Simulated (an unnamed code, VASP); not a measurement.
## ScAl: VASP beside the unnamed code

The input INCAR:

```
SYSTEM = ScAl
PREC = Accurate ; ENCUT = 520
EDIFF = 1E-6 ; ISMEAR = 0
SIGMA = 0.15 ; LREAL = .FALSE.
LASPH = .TRUE. ; NELM = 100
ALGO = Fast ; ISIF = 2
LWAVE = .FALSE. ; LCHARG = .FALSE.
GGA = PE ; NBANDS = 14
```

Contents of KPOINTS:

```
regular mesh
0
G
  14 14 14
  0 0 0
```

File POSCAR:

```
ScAl
1.0
    3.4209042045      0.0000000000      0.0000000000
    0.0000000000      3.4209042045      0.0000000000
    0.0000000000      0.0000000000      3.3703489700
Sc Al
1 1
Direct
    0.5000000000      0.5000000000      0.5000000000
    0.0000000000      0.0000000000      0.0000000000
```

Input for the unnamed code:

```yaml
crystal:
  lattice:
    - [3.4209042045, 0.0, 0.0]
    - [0.0, 3.4209042045, 0.0]
    - [0.0, 0.0, 3.37034897]
  atoms:
    - { symbol: Sc, position: [0.5, 0.5, 0.5] }
    - { symbol: Al, position: [0.0, 0.0, 0.0] }
basis:
  ecutwfc: 420
kpoints:
  mp_grid: { grid: [14, 14, 14] }
hamiltonian:
  xc: pbe
scf:
  occupations: { method: gaussian, width: 0.15 }
output:
  forces: true
  stress: true
  eigenvalues: true
```

Change from the starting cell: strain +0.015 along x and y, +0.000 along z, atoms carried along.

Alike in both runs: task single point; functional PBE; k mesh 14 × 14 × 14; occupations gaussian, width 0.15 eV; no spin polarisation.

|  | VASP | unnamed code |
| --- | --- | --- |
| version | VASP 6.6.1 | unnamed code |
| potentials or method | VASP PAW PBE potentials, release 64 (Sc_sv, Al) | scalar-relativistic, plane waves, PAW |
| plane-wave cutoff (eV) | 520 | 420 |
| valence electrons in the cell | 14 | 14 |

```tsv
	VASP	unnamed code	unnamed code less VASP
gap on the k mesh at the Fermi level (eV)	none	none	-
pressure (GPa)	-1.4	-1.6	-0.16
largest component of the traceless stress (GPa)	0.21	0.21	0.000
```

A gap of «none» marks a metal or a gap that the smearing closes.

Time and hardware:

|  | VASP | unnamed code |
| --- | --- | --- |
| wall time | not given | 8.4 s |
| run on | 1 core | 1 thread |
| processor | Intel Xeon Platinum 8488C (Sapphire Rapids) | Intel Xeon at 2.7 GHz |
| launch command | `mpirun -np 1 vasp_std > vasp.out` | `dft run input.yaml --threads 1 --pin off --max-ram 2560MiB --backend cpu --events-out ev --progress --plain --runs-dir out` |

Each run was timed once on a host shared with other jobs, which can slow it. A time includes anything else that the run computed. The unnamed code was a development build.
